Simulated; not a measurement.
Ti3Nb:

```
CELL_PARAMETERS angstrom
4.13343 0.00000 0.00000
0.00000 4.13343 0.00000
0.00000 0.00000 4.13343
ATOMIC_POSITIONS crystal
Nb 0.00000 0.00000 0.00000
Ti 0.50000 0.50000 0.00000
Ti 0.50000 0.00000 0.50000
Ti 0.00000 0.50000 0.50000
```

The cell comes from a database or a generator and needn't be the stable form of this composition.

- Program: an electronic-structure code
- Task: relaxation of cell and atoms
- Functional: PBEsol
- Potentials or basis: built-in PAW
- Cutoff: 420 eV (not typed: the program's choice for these potentials)
- k mesh: 7 × 7 × 7
- Occupations: fermi-dirac, width 0.05 eV
- Spin: no spin polarisation

At the start: volume 17.66 Å³/atom.

**Question.** How do energy, volume and symmetry change on relaxing?

**Answer.** It ends after 4 steps and the volume is 16.93 Å³/atom (-4.1 %); space group Pm-3m (No. 221, to 0.05 Å).

The path:
```csv
step,energy change (eV),largest force (eV/Å),volume (Å³)
1,0.0000,0.0000,70.62
2,-0.0469,0.0000,67.98
3,-0.0473,0.0000,67.70
4,-0.0471,0.0000,67.70
```

Final structure:
```xyz
4
Lattice="4.0757 0.0000 0.0000 0.0000 4.0757 0.0000 0.0000 0.0000 4.0757" Properties=species:S:1:pos:R:3 pbc="T T T"
Nb    0.0000    0.0000    0.0000
Ti    2.0378    2.0378    0.0000
Ti    2.0378    0.0000    2.0378
Ti    0.0000    2.0378    2.0378
```

Caveat: the plane-wave basis is chosen anew once the cell has moved, so the energies of steps on either side of that aren't comparable; the PAW data sets come from PBE, with cores solved anew for the run's functional, which leaves a small shift of forces and pressure.

The PBEsol cell relaxation behind this (4 atoms in its input) took 5.6 s on 2 threads of Intel Xeon 6975P-C (Granite Rapids), with a peak memory of 0.41 GiB. The command was `dft run input.yaml --threads 2 --pin off --max-ram 5632MiB --backend cpu --events-out ev --progress --plain --runs-dir out`. The host was shared, so the time is rough. The program was a development build.
